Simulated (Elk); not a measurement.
## Bands of TbCu

```xyz
2
Lattice="3.4555 0.0000 0.0000 0.0000 3.4555 0.0000 0.0000 0.0000 3.4555" Properties=species:S:1:pos:R:3 pbc="T T T"
Tb    1.7278    1.7278    1.7278
Cu    0.0000    0.0000    0.0000
```

Atom numbers follow the list: Tb1, Cu2.

The cell is the one relaxed in the Materials Project (mp-1837), not relaxed further here; entries there can be hypothetical.

Where the f shell is localised, expect the real compound to differ from this run without U.

Runs of this kind can end on a higher state of the open shell or of the magnetic order, so this needn't be the ground state of the method.

No spin–orbit coupling, which matters for the heavy atoms here.

Computed with DFT, PBE, all-electron APW+lo, Dirac cores, scalar-relativistic bands (Elk 11.2.3 with local patches).

Numerical set-up: a Γ-centred 8×8×8 k mesh, Fermi–Dirac smearing of 0.0272 eV, R·Kmax = 8 on the mean sphere radius, lmax = 10, spin-polarised from start moments Tb1 up, ending with a cell moment of 5.87 μB; no run of a second program bears this one out, and levels, gaps and moments can depend on Elk's basis and start.

Points in fractions of the reciprocal vectors of this cell: Γ (0, 0, 0), X (0, 0.5, 0), M (0.5, 0.5, 0), R (0.5, 0.5, 0.5). The path joins them by straight lines in the order Γ–X–M–Γ–R–X–R–M; legs that retrace an earlier one aren't tabulated. Energies are in eV from the Fermi level.

(1) Metal or insulator at this level of theory?

(2) Tabulate bands 12 to 18 of the spin-down channel, counted from the lowest band of the run, along the path.

Answers

(1) No gap opens: metallic or semimetallic.

(2) 
```json
{"k (1/Å)": "0.00", "point": "Γ", "band 12": "-2.88", "band 13": "-2.88", "band 14": "-0.06", "band 15": "-0.04", "band 16": "-0.01", "band 17": "0.40", "band 18": "0.42"}
{"k (1/Å)": "0.18", "point": "", "band 12": "-2.89", "band 13": "-2.88", "band 14": "-0.05", "band 15": "-0.03", "band 16": "-0.02", "band 17": "0.40", "band 18": "0.41"}
{"k (1/Å)": "0.36", "point": "", "band 12": "-2.90", "band 13": "-2.87", "band 14": "-0.04", "band 15": "-0.01", "band 16": "-0.01", "band 17": "0.34", "band 18": "0.44"}
{"k (1/Å)": "0.55", "point": "", "band 12": "-2.92", "band 13": "-2.85", "band 14": "-0.10", "band 15": "-0.04", "band 16": "0.02", "band 17": "0.03", "band 18": "0.48"}
{"k (1/Å)": "0.73", "point": "", "band 12": "-2.93", "band 13": "-2.84", "band 14": "-1.15", "band 15": "-0.05", "band 16": "0.04", "band 17": "0.06", "band 18": "0.45"}
{"k (1/Å)": "0.91", "point": "X", "band 12": "-2.87", "band 13": "-2.83", "band 14": "-1.96", "band 15": "-0.05", "band 16": "0.05", "band 17": "0.07", "band 18": "0.43"}
{"k (1/Å)": "1.09", "point": "", "band 12": "-2.87", "band 13": "-2.45", "band 14": "-2.01", "band 15": "-0.05", "band 16": "0.04", "band 17": "0.07", "band 18": "0.43"}
{"k (1/Å)": "1.27", "point": "", "band 12": "-2.95", "band 13": "-2.10", "band 14": "-1.73", "band 15": "-0.07", "band 16": "0.05", "band 17": "0.07", "band 18": "0.42"}
{"k (1/Å)": "1.45", "point": "", "band 12": "-2.85", "band 13": "-2.14", "band 14": "-0.87", "band 15": "-0.12", "band 16": "0.09", "band 17": "0.14", "band 18": "0.41"}
{"k (1/Å)": "1.64", "point": "", "band 12": "-2.67", "band 13": "-2.09", "band 14": "-0.31", "band 15": "-0.17", "band 16": "0.10", "band 17": "0.40", "band 18": "0.41"}
{"k (1/Å)": "1.82", "point": "M", "band 12": "-2.61", "band 13": "-2.04", "band 14": "-0.24", "band 15": "-0.18", "band 16": "0.11", "band 17": "0.40", "band 18": "0.40"}
{"k (1/Å)": "2.03", "point": "", "band 12": "-2.68", "band 13": "-2.15", "band 14": "-0.32", "band 15": "-0.15", "band 16": "0.10", "band 17": "0.39", "band 18": "0.42"}
{"k (1/Å)": "2.25", "point": "", "band 12": "-2.87", "band 13": "-2.59", "band 14": "-0.41", "band 15": "-0.08", "band 16": "0.07", "band 17": "0.17", "band 18": "0.42"}
{"k (1/Å)": "2.46", "point": "", "band 12": "-2.91", "band 13": "-2.89", "band 14": "-0.14", "band 15": "-0.02", "band 16": "0.03", "band 17": "0.20", "band 18": "0.42"}
{"k (1/Å)": "2.68", "point": "", "band 12": "-2.91", "band 13": "-2.86", "band 14": "-0.05", "band 15": "0.00", "band 16": "0.00", "band 17": "0.33", "band 18": "0.42"}
{"k (1/Å)": "2.89", "point": "", "band 12": "-2.89", "band 13": "-2.87", "band 14": "-0.07", "band 15": "-0.02", "band 16": "-0.01", "band 17": "0.39", "band 18": "0.42"}
{"k (1/Å)": "3.10", "point": "Γ", "band 12": "-2.88", "band 13": "-2.88", "band 14": "-0.06", "band 15": "-0.04", "band 16": "-0.01", "band 17": "0.40", "band 18": "0.42"}
{"k (1/Å)": "3.33", "point": "", "band 12": "-2.90", "band 13": "-2.86", "band 14": "-0.05", "band 15": "-0.03", "band 16": "-0.01", "band 17": "0.39", "band 18": "0.43"}
{"k (1/Å)": "3.55", "point": "", "band 12": "-2.94", "band 13": "-2.86", "band 14": "-0.04", "band 15": "-0.02", "band 16": "0.00", "band 17": "0.35", "band 18": "0.43"}
{"k (1/Å)": "3.78", "point": "", "band 12": "-3.00", "band 13": "-2.98", "band 14": "-0.07", "band 15": "-0.04", "band 16": "0.03", "band 17": "0.33", "band 18": "0.42"}
{"k (1/Å)": "4.00", "point": "", "band 12": "-2.99", "band 13": "-2.99", "band 14": "-0.19", "band 15": "-0.16", "band 16": "0.05", "band 17": "0.37", "band 18": "0.41"}
{"k (1/Å)": "4.23", "point": "", "band 12": "-2.86", "band 13": "-2.52", "band 14": "-0.61", "band 15": "-0.60", "band 16": "0.07", "band 17": "0.21", "band 18": "0.24"}
{"k (1/Å)": "4.45", "point": "", "band 12": "-2.70", "band 13": "-1.88", "band 14": "-1.20", "band 15": "-1.20", "band 16": "0.06", "band 17": "0.10", "band 18": "0.12"}
{"k (1/Å)": "4.68", "point": "R", "band 12": "-2.60", "band 13": "-1.48", "band 14": "-1.48", "band 15": "-1.48", "band 16": "-0.11", "band 17": "0.06", "band 18": "0.11"}
{"k (1/Å)": "4.89", "point": "", "band 12": "-2.66", "band 13": "-1.81", "band 14": "-1.26", "band 15": "-1.21", "band 16": "0.07", "band 17": "0.08", "band 18": "0.13"}
{"k (1/Å)": "5.11", "point": "", "band 12": "-2.83", "band 13": "-2.09", "band 14": "-0.88", "band 15": "-0.66", "band 16": "0.08", "band 17": "0.17", "band 18": "0.22"}
{"k (1/Å)": "5.32", "point": "", "band 12": "-2.93", "band 13": "-2.15", "band 14": "-0.91", "band 15": "-0.22", "band 16": "0.07", "band 17": "0.18", "band 18": "0.42"}
{"k (1/Å)": "5.54", "point": "", "band 12": "-2.94", "band 13": "-2.11", "band 14": "-1.58", "band 15": "-0.09", "band 16": "0.06", "band 17": "0.08", "band 18": "0.42"}
{"k (1/Å)": "5.75", "point": "", "band 12": "-2.88", "band 13": "-2.36", "band 14": "-2.02", "band 15": "-0.05", "band 16": "0.04", "band 17": "0.07", "band 18": "0.43"}
{"k (1/Å)": "5.96", "point": "X", "band 12": "-2.87", "band 13": "-2.83", "band 14": "-1.96", "band 15": "-0.05", "band 16": "0.05", "band 17": "0.07", "band 18": "0.43"}
{"k (1/Å)": "7.25", "point": "R", "band 12": "-2.60", "band 13": "-1.48", "band 14": "-1.48", "band 15": "-1.48", "band 16": "-0.11", "band 17": "0.06", "band 18": "0.11"}
{"k (1/Å)": "7.48", "point": "", "band 12": "-2.60", "band 13": "-1.77", "band 14": "-1.22", "band 15": "-1.21", "band 16": "0.07", "band 17": "0.09", "band 18": "0.13"}
{"k (1/Å)": "7.70", "point": "", "band 12": "-2.61", "band 13": "-1.96", "band 14": "-0.63", "band 15": "-0.61", "band 16": "0.09", "band 17": "0.25", "band 18": "0.27"}
{"k (1/Å)": "7.93", "point": "", "band 12": "-2.61", "band 13": "-2.02", "band 14": "-0.29", "band 15": "-0.24", "band 16": "0.10", "band 17": "0.40", "band 18": "0.41"}
{"k (1/Å)": "8.16", "point": "M", "band 12": "-2.61", "band 13": "-2.04", "band 14": "-0.24", "band 15": "-0.18", "band 16": "0.11", "band 17": "0.40", "band 18": "0.40"}
```

The Elk run behind this (2 atoms in its input) needed 3.2 min (wall time) on one thread (processor not recorded).
